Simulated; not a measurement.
# BAs (F-43m): calculation of the elastic constants, by script

What are the elastic constants of BAs (F-43m), and is the cell stable? A script is to give a calculation of the elastic constants; the system is BAs (F-43m).

All numbers are computed with the Python package of the program. Level of theory: DFT PBEsol, plane waves, PAW.

**The experiment to reproduce.**

“Thermal expansion coefficients of high thermal conducting BAs and BP materials”, 2019, arxiv:1906.04101 reports, for a powder of BAs at 299.8 K: lattice constant a 4.77659 ± 0.000477 Å.

“Basic Physical Properties of Cubic Boron Arsenide”, 2019, arxiv:1911.11281 quotes, for a bulk crystal of BAs: bulk modulus 148 GPa.

How close the calculation comes is told below.

## 1. The structure

Symmetry: F-43m, No. 216, cubic system. The conventional cell has a = 4.777 Å, b = 4.777 Å, c = 4.777 Å, α = 90.00°, β = 90.00°, γ = 90.00°. B (site symmetry -43m) is surrounded by 4 As at 2.07 Å. As (site symmetry -43m) has 4 B at 2.07 Å as nearest neighbours.

Input file bas.vasp:

```text
BAs
1.0
   0.00000000    2.38850000    2.38850000
   2.38850000    0.00000000    2.38850000
   2.38850000    2.38850000    0.00000000
B As
1 1
Direct
   0.00000000    0.00000000    0.00000000
   0.25000000    0.25000000    0.25000000
```

## 2. The script

File elastic_bas.py:

```python
'''Elastic constants of BAs.'''

from dataclasses import replace

import dft
from ase.io import read
import numpy as np


def main() -> None:
    atoms = read('bas.vasp', format='vasp')
    structure = dft.Crystal.from_ase(atoms)

    base = (
        structure.calculation()
        .scf(tolerance=1e-09)
        .occupations('fixed')  # whole-number filling, right only where there is a gap
        .functional('pbesol')
        .kpoints(10, 10, 10)  # the mesh must be finer for metals
    )
    # first bring the cell to zero stress
    rest = base.relax(cell=True).run().lattice
    relaxed = dft.Crystal(lattice=dft.Lattice.of(rest.cell_ang))
    for site in rest.sites:
        relaxed = relaxed.atom(site.symbol, site.position_frac)
    base = replace(base, crystal=relaxed)
    print('relaxed volume {:.3f} A^3'.format(abs(np.linalg.det(rest.cell_ang))))
    done = base.elastic('relaxed-ion', amplitude=0.01).run()
    elastic = done.elastic

    print('C_ij (GPa), Voigt order xx yy zz yz xz xy')
    for row in elastic.c_gpa:
        print(' '.join(f'{value:8.1f}' for value in row))
    print('smallest eigenvalue of C:', round(elastic.stability.min_eigenvalue_gpa, 1), 'GPa; tensor positive definite:', elastic.stability.min_eigenvalue_gpa > 0)
    # averaged moduli need a positive definite tensor
    if elastic.stability.min_eigenvalue_gpa > 0:
        m = elastic.moduli
        anisotropy = 5 * m.g_voigt_gpa / m.g_reuss_gpa + m.k_voigt_gpa / m.k_reuss_gpa - 6
        print(f'Voigt K {m.k_voigt_gpa:.1f} G {m.g_voigt_gpa:.1f}; Reuss K {m.k_reuss_gpa:.1f} G {m.g_reuss_gpa:.1f}; universal anisotropy index {anisotropy:.3f}')
        S = np.linalg.inv(elastic.c_gpa)
        print('Young modulus along x, y, z (GPa):', np.round(1 / np.diag(S)[:3], 1))
        print('linear compressibility along x, y, z (1/TPa):', np.round(1000 * S[:3, :3].sum(axis=1), 2))


if __name__ == '__main__':
    main()
```

## 3. What the engine is handed

The engine receives this input (first run):

```yaml
crystal:
  lattice:
    - [0.0, 2.3885, 2.3885]
    - [2.3885, 0.0, 2.3885]
    - [2.3885, 2.3885, 0.0]
  atoms:
    - { symbol: B, position: [0.0, 0.0, 0.0] }
    - { symbol: As, position: [0.25, 0.25, 0.25] }
kpoints:
  mp_grid:
    grid: [10, 10, 10]
hamiltonian:
  xc: pbesol
scf:
  convergence:
    dr2_threshold: 1.0e-09
  occupations:
    method: fixed
relax:
  cell: {}
```

## 4. The run

Run with:

```
$ python elastic_bas.py
```

What it wrote:

```text
DeckWarning: basis.ecutwfc = 420 eV, auto-derived from the records' recommended cutoffs: set by B (normal level)
DeckWarning: relax.cell: scf.convergence.dr2_threshold = 1e-9 eV is looser than the 2e-10 eV advised for a relaxation that steers and ends on the stress (1e-10 eV for each atom of the cell: 2). What an SCF threshold leaves in a stress goes as its square root, and in the free energy as the threshold itself, and one threshold admits the most on a small cell: of the crystals measured, under no [...]
relaxed volume 27.097 A^3
C_ij (GPa), Voigt order xx yy zz yz xz xy
   277.7     71.8     71.8     -0.0     -0.0     -0.0
    71.8    277.7     71.8     -0.0     -0.0     -0.0
    71.8     71.8    277.7     -0.0     -0.0     -0.0
     0.0     -0.0      0.0    150.0     -0.0     -0.0
    -0.0      0.0      0.0      0.0    150.0      0.0
     0.0     -0.0      0.0      0.0      0.0    150.0
smallest eigenvalue of C: 150.0 GPa; tensor positive definite: True
Voigt K 140.4 G 131.2; Reuss K 140.4 G 126.8; universal anisotropy index 0.172
Young modulus along x, y, z (GPa): [248.3 248.3 248.3]
linear compressibility along x, y, z (1/TPa): [2.37 2.37 2.37]
```

(Warnings from the package without file and line, shortened.)

Run time: 64 s. Hardware: 1 thread of Arm Neoverse V2, shared host; peak memory 0.5 GiB.

## 5. Inputs of later runs

The engine's inputs for the other runs:

Run 2, against run 1:

```diff
@@ -3,3 +3,3 @@
-    - [0.0, 2.3885, 2.3885]
-    - [2.3885, 0.0, 2.3885]
-    - [2.3885, 2.3885, 0.0]
+    - [1.2738430082238973e-34, 2.383943364285092, 2.383943364285092]
+    - [2.383943364285092, 3.566760423026913e-33, 2.383943364285092]
+    - [2.383943364285092, 2.383943364285092, 3.286514961217655e-33]
@@ -7 +7 @@
-    - { symbol: B, position: [0.0, 0.0, 0.0] }
+    - { symbol: B, position: [-6.165099169546049e-34, 5.728334650722623e-34, 6.366682793618399e-34] }
@@ -19,2 +19,3 @@
-relax:
-  cell: {}
+elastic:
+  mode: relaxed_ion
+  amplitude: 0.01
```

A comment line of the script is reworded here; the code is as run.

## 6. The engine's runs

From the records of these 2 runs:

```csv
run,kind of run,energy from run 2 (meV/atom),final volume (Å³/atom),gap on the mesh (eV),SCF cycles in all,CPU time (s)
1,relaxation,0.00,13.55,1.08,22,4.8
2,elastic constants,0.00,13.55,1.08,86,58
```

## 7. How the relaxation of run 1 went

Relaxation path:

```
step  energy from step 1 (eV/cell)  largest force component (eV/Å)  pressure (GPa)  volume (Å³)
   1                        0.0000                          0.0000           -0.80        27.25
   2                       -0.0004                          0.0000           -0.22        27.14
   3                       -0.0005                          0.0000            0.00        27.10
   4                       -0.0004                          0.0000            0.00        27.10
```

Step 1 is the start. Step 4 repeats the geometry before it on a plane-wave basis chosen anew for that cell, so its energy need not be comparable with the rows above.

Lengths and angles in the start's conventional setting:

|  | before | after | change |
| --- | --- | --- | --- |
| a (Å) | 4.777 | 4.768 | -0.2 % |
| b (Å) | 4.777 | 4.768 | -0.2 % |
| c (Å) | 4.777 | 4.768 | -0.2 % |
| volume (Å³/atom) | 13.63 | 13.55 | -0.6 % |
| shortest distance (Å) | 2.069 | 2.065 | -0.2 % |
| space group (0.01 Å) | F-43m | F-43m | same |

The run keeps the 24 symmetry operations of the start, so it could not have lowered the symmetry.

## 8. The elastic tensor

C in GPa, Voigt order xx yy zz yz xz xy:

```
277.7  71.8  71.8   0.0   0.0   0.0
 71.8 277.7  71.8   0.0   0.0   0.0
 71.8  71.8 277.7   0.0   0.0   0.0
  0.0   0.0   0.0 150.0   0.0   0.0
  0.0   0.0   0.0   0.0 150.0   0.0
  0.0   0.0   0.0   0.0   0.0 150.0
```

Its eigenvalues (GPa): 150.0, 150.0, 150.0, 206.0, 206.0, 421.3.

## 9. Results

| quantity | value |
| --- | --- |
| runs compared | 2 |
| moves of the relaxation of run 1 | 2 |
| energy gained in run 1 (ahead of the last change of basis) | 0.2 meV/atom |
| last largest force component of run 1 | 0.0000 eV/Å |
| relaxed conventional cell of run 1 | a = 4.768 Å, b = 4.768 Å, c = 4.768 Å, α = 90.00°, β = 90.00°, γ = 90.00° |
| space group at the end of run 1 | F-43m |
| bulk modulus (Hill) | 140.4 GPa |
| shear modulus (Hill) | 129.0 GPa |
| least eigenvalue of C | 150.0 GPa |

**Reading.** The dearest, run 2 (elastic constants), took some 12 times as long as run 1 (relaxation). Against the measured lattice constant a of BAs, 4.77659 Å (299.8 K; powder; “Thermal expansion coefficients of high thermal conducting BAs and BP materials”, 2019, arxiv:1906.04101), the calculated 4.768 Å is off by -0.2 %. 4 values of this kind are on record (4.7741 to 4.7776 Å); this one was drawn at random among those near their median, those with a stated uncertainty first. That is the cell relaxed with PBEsol, without thermal expansion or zero-point motion. In run 1, the volume shrank by 0.6 % over 2 moves, and the space group stayed F-43m. All eigenvalues of C are positive, so the cell resists every small strain. The ratio K/G is 1.09, on the brittle side of Pugh's 1.75. Measured bulk modulus of BAs: 148 GPa (quoted in “Basic Physical Properties of Cubic Boron Arsenide”, 2019, arxiv:1911.11281). This calculation gives 140 GPa (-5.1 %). The calculation has no temperature. Notes:
- With fixed filling the reported Fermi level is the top filled level among the k-points of the SCF.
- A positive definite tensor excludes instabilities under uniform strain alone; phonons elsewhere in the zone can still be imaginary.
- The constants belong to the cell that was strained; where it wasn't relaxed first it may be under stress.
